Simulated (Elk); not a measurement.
Crystal: PbF2 (Fluorocronite).

```xyz
3
Lattice="0.0000 2.9637 2.9637 2.9637 0.0000 2.9637 2.9637 2.9637 0.0000" Properties=species:S:1:pos:R:3 pbc="T T T"
Pb    0.0000    0.0000    0.0000
F     4.4455    4.4455    4.4455
F     1.4818    1.4818    1.4818
```

Base run:

* Program: Elk 11.2.3 (patched build)
* Functional: PBEsol
* Potentials or basis: APW+lo
* rgkmax: 8
* k mesh: 8 × 8 × 8
* Occupations: fermi-dirac, width 0.05 eV
* Spin: no spin polarisation

Its results: band gap on the k mesh 4.31 eV, indirect (least direct gap 4.46 eV).

Task: The run is repeated on the same cell with these changes: functional from PBEsol to TB-mBJ. What comes out?

Result: Band gap on the k mesh 5.83 eV, indirect (least direct gap 5.91 eV).

Caveats: spin-orbit coupling is left out, which as a rule narrows the gap of such compounds by several tenths of an eV; some core charge leaks from the spheres; this is a model potential without an energy functional, so only levels have meaning (some runs).

Wall times with 3 atoms in the input: PBEsol band structure, 9.8 s; TB-mBJ band structure, 61 s. They ran on 8 threads of AMD EPYC 7R13 (Zen 3). Launch command: `OMP_NUM_THREADS=8 elk`. This isn't a like-for-like benchmark. The hosts were shared with other jobs, which can slow a run.
